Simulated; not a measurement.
Runs of the program on K. It takes space group Im-3m (No. 229, cubic). Conventional cell: a = 5.395 Å, b = 5.395 Å, c = 5.395 Å, α = 90.00°, β = 90.00°, γ = 90.00°.

```csv
task,level,cell,cutoff (eV),gap on the mesh (eV),pressure (GPa),relaxed volume (Å³/atom)
band structure,LDA,as given,52,-,-0.6,-
relaxation of cell and atoms,revPBE+D3(BJ),relaxed,-,-,0.0,70.95
relaxation of cell and atoms,revPBE,relaxed,-,-,0.0,78.52
relaxation of cell and atoms,PBEsol,relaxed to 10 GPa,-,-,10.0,-
relaxation of cell and atoms,PBEsol,relaxed to 2 GPa,-,-,2.0,-
single point,PBE,strain = 0.0,52,none,(a),-
relaxation of cell and atoms,PBEsol,relaxed to 5 GPa,-,-,5.0,-
relaxation of cell and atoms,PBEsol,relaxed to 20 GPa,-,none,20.0,-
```

Alike in all rows: potentials or basis all-electron LAPW, scalar-relativistic; no spin polarisation; k mesh 7 × 7 × 7; smearing fermi-dirac 0.05 eV; basis error allowed 0.001 eV/atom.

Estimate the missing entries.

(a) -0.2.

Caveats: the volume moved by over 15 % (some runs).

A gap of «none» marks a metal or a gap under the smearing width.

Time and hardware: 8 timed runs behind this needed 0.33 to 7.9 s of wall time each (median 1.9 s), on one thread of AMD EPYC 9R45 (Zen 5) or Intel Xeon Platinum 8175M (Skylake/Cascade Lake). The hosts were shared, so the times are rough. The program was a development build.
